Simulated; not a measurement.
This input for VO2 was spoiled on purpose:

```yaml
crystal:
  lattice:
    - [4.5831957475, 0.0, 0.0]
    - [0.0, 4.5831957475, 0.0]
    - [0.0, 0.0, 2.8384442232]
  atoms:
    - { symbol: Vx, position: [0.0, 0.0, 0.0], spin: 1.0, spin_axis: [0.0, 0.0, 1.0] }
    - { symbol: V, position: [0.5, 0.5, 0.5], spin: 1.0, spin_axis: [0.0, 0.0, 1.0] }
    - { symbol: O, position: [0.300041701, 0.300041701, 0.0] }
    - { symbol: O, position: [0.199958299, 0.800041701, 0.5] }
    - { symbol: O, position: [0.699958299, 0.699958299, 0.0] }
    - { symbol: O, position: [0.800041701, 0.199958299, 0.5] }
basis:
  ecutwfc: 420
  ecutrho_ratio: 4
kpoints:
  mp_grid: { grid: [6, 6, 10] }
hamiltonian:
  xc: pbe
scf:
  occupations: { method: gaussian, width: 0.05 }
  max_iter: 80
output:
  forces: true
  stress: true
magnetization:
  noncollinear: true
  spin_orbit: true
```

Launched as:
```sh
dft run input.yaml --threads 4 --pin off --max-ram 7168MiB --backend cpu --events-out ev --progress --plain --runs-dir out
```

**Question.** What is wrong with it?

**Answer.** An unknown element. Against the sound input: crystal.atoms[0].symbol: "V" → "Vx" (the cap on iterations is only a precaution).

What the program printed:

```
Error: YAML parse error: error: line 7 column 17: `Vx` is not an element symbol (H … Og, case-exact)
```

The input was refused before any iteration. Run time: 0.02 s on 4 threads of Arm Neoverse V2 (shared host), peak memory 0.02 GiB. The run before the change (PBE with spin–orbit coupling, 420 eV, 6×6×10 mesh) gave:

| run | P (GPa) | gap on the mesh (eV) | cell moment (μB) | largest force component (eV/Å) |
| --- | --- | --- | --- | --- |
| sound | 0.0 | metal | 2.00 | 0.002 |

The two runs also differ in their start: the sound one had the moments 1.03, 1.03, 0.00, 0.00, 0.00, 0.00 μB typed, and went on from the state of an earlier run.

The chain of runs began from a measured cell (COD), expanded in volume.

Of that run: Compounds of this kind are often insulators, Mott or charge-transfer ones with an open 3d shell, so the metal found may come from the functional, which lacks a U or exact exchange, or from the structure. No antiparallel order was tried.
